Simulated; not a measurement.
# InGa3N4: convergence and cost

One table from this session's results is given with a row withheld; the runs are named, their logs left out.

Method: DFT PBE, scalar-relativistic, plane waves, PAW for the base; runs at other levels say so in their headings and inputs.

### The starting structure

The structure is trigonal, space group P3m1 (No. 156). Conventional cell: a = 3.306 Å, b = 3.306 Å, c = 10.825 Å, α = 90.00°, β = 90.00°, γ = 120.00°. In (site symmetry 3m) has 4 N at 2.10 to 2.20 Å as nearest neighbours. Around Ga (site symmetry 3m) lie 4 N at 1.94 to 2.01 Å. Around Ga (site symmetry 3m) lie 4 N at 1.97 to 2.01 Å. N (site symmetry 3m) is surrounded by 1 Ga at 1.94 Å and 3 In at 2.10 Å. N (site symmetry 3m) is surrounded by 4 Ga at 1.97 to 2.01 Å. N (site symmetry 3m) is surrounded by 3 Ga at 2.01 Å and 1 In at 2.20 Å.

As a file:

```cif
data_structure
_symmetry_space_group_name_H-M 'P3m1'
_symmetry_Int_Tables_number 156
_cell_length_a 3.3056
_cell_length_b 3.3056
_cell_length_c 10.8252
_cell_angle_alpha 90.000
_cell_angle_beta 90.000
_cell_angle_gamma 120.000
_cell_volume 102.44
loop_
_atom_site_label
_atom_site_type_symbol
_atom_site_symmetry_multiplicity
_atom_site_Wyckoff_symbol
_atom_site_fract_x
_atom_site_fract_y
_atom_site_fract_z
_atom_site_occupancy
In1 In 1 a 0.00000 0.00000 0.99853 1
Ga1 Ga 1 c 0.66667 0.33333 0.25949 1
Ga2 Ga 1 c 0.66667 0.33333 0.73801 1
Ga3 Ga 1 a 0.00000 0.00000 0.49822 1
N1 N 1 c 0.66667 0.33333 0.07996 1
N2 N 1 c 0.66667 0.33333 0.55597 1
N3 N 1 a 0.00000 0.00000 0.31644 1
N4 N 1 a 0.00000 0.00000 0.79518 1
```

Source of the structure: the Materials Project (structure only). It is taken as it stands there.

The first run:

input.yaml reads:

```yaml
crystal:
  lattice:
    - [3.3056061984, 0.0, 0.0]
    - [-1.6528030992, 2.8627389427, 0.0]
    - [0.0, 0.0, 10.825164]
  atoms:
    - { symbol: In, position: [0.0, 0.0, 0.998534] }
    - { symbol: Ga, position: [0.66666667, 0.33333333, 0.259491] }
    - { symbol: Ga, position: [0.66666667, 0.33333333, 0.738009] }
    - { symbol: Ga, position: [0.0, 0.0, 0.498224] }
    - { symbol: "N", position: [0.66666667, 0.33333333, 0.079963] }
    - { symbol: "N", position: [0.66666667, 0.33333333, 0.555965] }
    - { symbol: "N", position: [0.0, 0.0, 0.316436] }
    - { symbol: "N", position: [0.0, 0.0, 0.795179] }
basis:
  ecutwfc: 420
kpoints:
  mp_grid: { grid: [6, 6, 2] }
hamiltonian:
  xc: pbe
scf:
  occupations: { method: gaussian, width: 0.1 }
output:
  forces: true
  stress: true
  eigenvalues: true
```

The run is started by

```console
dft run input.yaml --threads 2 --pin off --max-ram 5120MiB --backend cpu --events-out ev --progress --plain --runs-dir out
```

Steps of the session up to this table: A first look at the start; Base run on a denser mesh; Functional: LDA; Functional: PBEsol; Functional set to r2SCAN.

One table of the session follows, with a row left open; its other results are not shown here.

It belongs to the step «What the functional changes». 

```
functional  gap on the mesh (eV)  pressure (GPa)  largest force (eV/Å)
       PBE                     ?               ?                     ?
       LDA                  0.59           -10.2                 0.148
    PBEsol                  0.54            -5.6                 0.099
    r2SCAN                  0.92            -5.5                 0.117
```

Estimate the missing values for PBE.

The run gave: gap on the mesh (eV): 0.59; pressure (GPa): -0.1; largest force (eV/Å): 0.061.

Wall time of the runs with 8 atoms in the input, where recorded: PBE single point (2 runs), 6.5 to 34 s each; PBEsol single point, 35 s; LDA single point, 40 s; r2SCAN single point, 68 s; PBE single point with spin-orbit coupling, 4 min. They ran on 2 threads of Intel Xeon at 2.5 GHz (Skylake/Cascade Lake). This isn't a like-for-like benchmark. The hosts were shared with other jobs. The program was a development build.
